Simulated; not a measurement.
Theory: DFT, PBE, PAW with the program's default frozen-core files, scalar-relativistic.

Fixed geometries (conventional cell, sites, source; prototypes and MP cells may be hypothetical) and settings:

Ni3Sn: Fm-3m, a = 5.98 Å, b = 5.98 Å, c = 5.98 Å, α = 90.00°, β = 90.00°, γ = 90.00°; Ni 4b (0.500 0.000 0.000), Ni 8c (0.250 0.750 0.750), Sn 4a (0.000 0.000 0.000); COD 1522848, reported; 12×12×12 k mesh, smearing 0.05 eV, cell moment 0.0 μB from parallel starts
Ni3Sb: Fm-3m, a = 5.86 Å, b = 5.86 Å, c = 5.86 Å, α = 90.00°, β = 90.00°, γ = 90.00°; Ni 4b (0.500 0.000 0.000), Ni 8c (0.250 0.750 0.750), Sb 4a (0.000 0.000 0.000); MP-relaxed cell mp-10260; 11×11×11 k mesh, smearing 0.05 eV, no spin

Semilocal functionals give too small gaps and can close them; gaps under 0.4 eV may also close off the mesh.

Spin–orbit coupling is left out, though it moves levels of the heavy atoms by tenths of an eV or more.

The table gives the Bader charge on Ni.

```
             compound   charge   gap
Ni3Sn (Fm-3m, site c)  -0.20 e  none
Ni3Sb (Fm-3m, site c)        ?  none
Ni3Sb (Fm-3m, site b)        ?  none
Ni3Sn (Fm-3m, site b)  -0.07 e  none
```

(1) What belongs in the row "Ni3Sb (Fm-3m, site c)", column "charge"?

(2) What belongs in the row "Ni3Sb (Fm-3m, site b)", column "charge"?

Results:

(1) -0.15 e.

(2) -0.03 e.

Time and hardware: of two timed runs behind this (inputs of 4 atoms), the shorter needed 51 s of wall time and the longer 2.1 min, on one thread (processor not recorded). The program was a development build.
